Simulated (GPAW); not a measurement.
# BaHg in GPAW: convergence with bands over the usual count

The system is BaHg.

```
Hg Ba
1.0
     4.17876    0.00000    0.00000
     0.00000    4.17876    0.00000
     0.00000    0.00000    4.17876
Hg Ba
1 1
Direct
  0.50000 0.50000 0.50000
  0.00000 0.00000 0.00000
```

The cell comes from a database or a generator and needn't be the stable form of this composition.

* Program: GPAW 26.7.0
* Task: convergence study
* Functional: PBE
* Potentials or basis: GPAW PAW data sets (gpaw-data 1.2.1)
* Cutoff: 600 eV
* Basis: pw
* k mesh: 7 × 7 × 7
* Occupations: fermi-dirac, width 0.05 eV
* Spin: no spin polarisation

These are the settings of the first run; the series varies bands over the usual count, with any setting tied to it.

Hardware: 1 thread of Arm Neoverse V1, with other jobs on the host.

Q: The values tried are 0.72, 0.8, 0.9, 1, 1.3, 1.7, 2.5, loosest first. From which on does the energy stay within 1 meV/atom of the tightest run that finished?

A: From 0.8 on.

```
bands over the usual count  energy less the tightest run, at zero smearing (meV/atom)  pressure (GPa)  SCF cycles  CPU time (s)  peak memory (GiB)
                      0.72                                                       7.95            0.88          12            17               0.16
                       0.8                                                       0.00            0.81          11            16               0.16
                       0.9                                                       0.00            0.81          10            17               0.17
                         1                                                       0.00            0.81          10            18               0.17
                       1.3                                                       0.00            0.81          10            23               0.17
                       1.7                                                       0.00            0.81          10            30               0.18
                       2.5                                                       0.00            0.81          10            43               0.19
```

Against the tightest run, the pressure stays within 0.1 GPa from 0.72 on. The tightest run that finished is the yardstick and may itself not be fully converged.

The run has no spin-orbit coupling, so splittings on Ba, Hg are missing.
